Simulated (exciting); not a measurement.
Here is an exciting sodium calculation.

File input.xml:

```xml
<input>
  <title>SnS</title>
  <structure speciespath="./" tshift="false">
    <crystal scale="1">
      <basevect>0.000000000000 5.480205761415 5.480205761415</basevect>
      <basevect>5.480205761415 0.000000000000 5.480205761415</basevect>
      <basevect>5.480205761415 5.480205761415 0.000000000000</basevect>
    </crystal>
    <species speciesfile="Sn.xml" rmt="2.3">
      <atom coord="0.500000000000 0.500000000000 0.500000000000"/>
    </species>
    <species speciesfile="S.xml" rmt="1.9">
      <atom coord="0.000000000000 0.000000000000 0.000000000000"/>
    </species>
  </structure>
  <groundstate do="fromscratch" ngridk="8 8 8" rgkmax="7.5" gmaxvr="14" lmaxapw="10" lmaxmat="10" lmaxvr="8" xctype="GGA_PBE_SOL" stype="Gaussian" swidth="0.00367493" nempty="10" ValenceRelativity="iora*" epsengy="1e-05" epspot="1e-05" maxscl="60" tforce="true" outputlevel="normal"/>
</input>
```

Potentials or basis: all-electron LAPW+lo, shipped species files, valence relativity iora*.

Run with:

```sh
$ OMP_NUM_THREADS=1 exciting_smp
```

**Question.** Predict the band gap on the k mesh.

**Answer.** 0.66 eV, indirect (least direct gap 0.72 eV).

Caveat: spin-orbit coupling is left out, which moves the levels of the heavy elements. A k mesh can miss the band edges.

Timing: the PBEsol single point behind this (2 atoms in its input) took 72 s of wall time on one thread of Arm Neoverse V2. The host was shared, so the time is rough.
